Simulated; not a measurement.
TiO: computed properties

Theory: DFT PBE, scalar-relativistic, plane waves, PAW.

Cutoff 420 eV; k points 12×12×12 on the computed 6-atom cell (Γ-centred); Gaussian smearing, width 0.10 eV; no spin polarisation.

The structure is relaxed at this level of theory with its symmetry kept. This form isn't the usual stable structure of the compound.

Symmetry: P-62m, No. 189, hexagonal system. Conventional cell: a = 5.018 Å, b = 5.018 Å, c = 2.874 Å, α = 90.00°, β = 90.00°, γ = 120.00°. Ti (site symmetry -6) has 6 O at 2.11 Å as nearest neighbours. Around Ti (site symmetry -62m) lie 3 O at 1.97 Å. O (site symmetry m2m) has 5 Ti at 1.97 to 2.11 Å as nearest neighbours.

```
Volume per atom                                                   : 10.44 Å³
Formation energy from the elements' standard states (uncorrected) : -2.558 eV/atom
Kohn–Sham band gap                                                : none (metal)
Density of states at the Fermi level                              : 0.64 states/eV per cell
Löwdin character within 0.5 eV of the Fermi level                 : Ti 3d 88 %, O 2p 7 %
Bader charges (e)                                                 : Ti (2 in the cell) 1.46, Ti (1 in the cell) 1.12, O (3 in the cell) -1.35
```

Spin polarisation was left out, and a magnetic state may lie lower.

A ferromagnetic start lost its moments in a first run, so spin was left out; other magnetic orders weren't tried.

Time and hardware: 3 timed runs behind this (inputs of 2 to 6 atoms) needed 5.6 s to 2.2 min of wall time each, on 1 to 4 threads of Intel Xeon Platinum 8488C (Sapphire Rapids), where recorded. Among them: PBE single point, 2.2 min on one thread. Launch command of the longest: `dft run input.yaml --threads 1 --pin off --max-ram 2560MiB --backend cpu --events-out ev --progress --plain --runs-dir out`. Some hosts were shared with other jobs. The program was a development build.
